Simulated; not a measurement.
Runs of the program on CuSiO3. The structure is orthorhombic, space group Pmma (No. 51). Conventional cell: a = 8.958 Å, b = 2.860 Å, c = 4.918 Å, α = 90.00°, β = 90.00°, γ = 90.00°. Around Cu (site symmetry 2/m) lie 4 O at 1.93 Å. Si (site symmetry mm2) is surrounded by 4 O at 1.64 to 1.67 Å. Around O (site symmetry mm2) lie 2 Si at 1.67 Å. Around O (site symmetry m) lie 1 Si at 1.64 Å. The cell is a database's computed one.

```csv
level,gap on the mesh (eV),pressure (GPa),relaxed volume (Å³/atom)
PBEsol+D3(BJ),none,0.0,(a)
PBEsol+D3(BJ)-ATM,none,0.0,11.28
PBEsol,none,0.0,12.08
PBEsol+D4,none,0.0,11.31
```

Alike in all rows: task relaxation of cell and atoms; potentials or basis built-in PAW; no spin polarisation; cell relaxed; k mesh 3 × 9 × 6; cutoff (eV) 420; smearing fermi-dirac 0.05 eV.

Estimate the missing entries.

(a) 11.17.

Caveats: the plane-wave basis is chosen anew once the cell has moved, so the energies of steps on either side of that aren't comparable; the run has no spin polarisation; semilocal functionals often make such compounds metallic where correlation or magnetic order opens a gap, which also shifts bond lengths; the PAW data sets come from PBE, with cores solved anew for the run's functional, which leaves a small shift of forces and pressure; pairwise dispersion overbinds metals, which lowers pressure and volume (some runs).

A gap of «none» marks a metal or a gap under the smearing width.

Cost: 4 timed runs behind this (inputs of 10 atoms) took 24 to 27 s of wall time each, on 4 threads of AMD EPYC 9R45 (Zen 5). For example: PBEsol cell relaxation, 24 s; PBEsol+D4 cell relaxation, 25 s; PBEsol+D3(BJ) cell relaxation, 27 s. The times give a sense of scale, and aren't a controlled comparison. The hosts were shared, and the program was a development build.
